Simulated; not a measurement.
Sn under compression and expansion

```
Sn
1.0
    -1.89465    1.89465    1.89465
     1.89465   -1.89465    1.89465
     1.89465    1.89465   -1.89465
Sn
1
Cartesian
  0.0000 0.0000 0.0000
```

The cell is the one relaxed in the Materials Project (mp-7162), not relaxed further here; entries there can be hypothetical.

Spin–orbit coupling is left out, though it moves levels of the heavy atoms by tenths of an eV or more.

Methods: DFT, r2SCAN, all-electron LAPW, scalar-relativistic; DFT, r2SCAN, PAW with the program's default frozen-core files, scalar-relativistic.

For LAPW: a Γ-centred 14×14×14 k mesh, Fermi–Dirac smearing of 0.08 eV, basis error target 0.5 meV/atom, no spin polarisation. PAW takes a cutoff of 500 eV at this cell (files made with PBE, cores remade for this functional). The runs share mesh, smearing and spin set-up. Plane-wave (PAW) pressures include the program's estimate of the Pulay term.

The cell above is scaled evenly, with fractional coordinates and shape held.

(1) Estimate the equilibrium volume and bulk modulus that full-potential LAPW gives for this fixed shape.

Answers

(1) V0 = 26.93 Å³/atom, B0 = 52 GPa, B0′ = 4.7, from a third-order Birch–Murnaghan fit to these pressures:
```json
{"V/V(cell)": "0.9500", "V (Å³/atom)": "25.845", "P, LAPW (GPa)": "2.35", "P, PAW (GPa)": "2.34", "free energy over the lowest listed, PAW (meV/atom)": "7.1"}
{"V/V(cell)": "0.9750", "V (Å³/atom)": "26.525", "P, LAPW (GPa)": "0.82", "P, PAW (GPa)": "0.80", "free energy over the lowest listed, PAW (meV/atom)": "0.5"}
{"V/V(cell)": "1.0000", "V (Å³/atom)": "27.205", "P, LAPW (GPa)": "-0.52", "P, PAW (GPa)": "-0.53", "free energy over the lowest listed, PAW (meV/atom)": "0.0"}
{"V/V(cell)": "1.0250", "V (Å³/atom)": "27.885", "P, LAPW (GPa)": "-1.67", "P, PAW (GPa)": "-1.68", "free energy over the lowest listed, PAW (meV/atom)": "4.7"}
{"V/V(cell)": "1.0500", "V (Å³/atom)": "28.565", "P, LAPW (GPa)": "-2.67", "P, PAW (GPa)": "-2.68", "free energy over the lowest listed, PAW (meV/atom)": "14.0"}
```

Timing: 10 timed runs behind this needed 5.3 to 14 s of wall time each (median 10 s), on one thread (processor not recorded). The program was a development build.
